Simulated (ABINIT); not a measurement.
Crystal: HfTeS.

```
CELL_PARAMETERS angstrom
3.81538 0.00000 0.00000
-1.90769 3.30422 0.00000
0.00000 0.00000 6.60612
ATOMIC_POSITIONS crystal
Hf 0.33333 0.66667 0.02986
Te 0.00000 0.00000 0.74743
S 0.66667 0.33333 0.22271
```

The cell comes from a database or a generator and needn't be the stable form of this composition.

```yaml
Program: ABINIT 10.8.3 (patched build)
Task: relaxation of cell and atoms
Functional: LDA
Potentials_or_basis: PseudoDojo NC SR LDA v0.4.1 standard
Cutoff: 1088 eV
k_mesh: 6 × 6 × 3
Occupations: fermi-dirac, width 0.05 eV
Spin: no spin polarisation
```

At the start: pressure -4.3 GPa; volume 27.76 Å³/atom.

Where does the relaxation end?

Over 14 steps the energy falls by 40.6 meV/atom and the volume is 24.29 Å³/atom (-12.5 %); space group P3m1 (No. 156, to 0.05 Å).

Step by step:
```csv
step,energy change (eV),largest force (eV/Å),pressure (GPa),volume (Å³)
1,0.0000,0.3501,-4.33,83.28
2,-0.0296,0.1818,-3.36,82.18
3,-0.0730,0.4545,0.27,78.54
4,-0.0772,0.3894,0.08,78.55
5,-0.0958,0.2423,-0.45,77.46
6,-0.0971,0.1886,-0.35,77.32
7,-0.1014,0.1415,-0.01,76.44
8,-0.1022,0.1522,-0.04,76.33
9,-0.1104,0.3591,-0.26,74.86
10,-0.1163,0.3792,-0.24,73.37
11,-0.1200,0.2176,-0.19,72.84
12,-0.1217,0.0169,-0.10,72.94
13,-0.1217,0.0023,-0.01,72.86
14,-0.1217,0.0001,0.00,72.86
```

Final structure:
```xyz
3
Lattice="3.6784 0.0000 0.0000 -1.8392 3.1856 0.0000 0.0000 0.0000 6.2182" Properties=species:S:1:pos:R:3 pbc="T T T"
Hf    0.0000    2.1237    0.1962
Te    0.0000    0.0000    4.5175
S     1.8392    1.0619    1.5046
```

Cost: the LDA cell relaxation behind this (3 atoms in its input) needed 18 min of wall time on 4 MPI ranks of Arm Neoverse N1. Command: `mpirun --bind-to none -np 4 abinit run.abi > log 2>&1`. The host was shared with other jobs, which can slow a run.
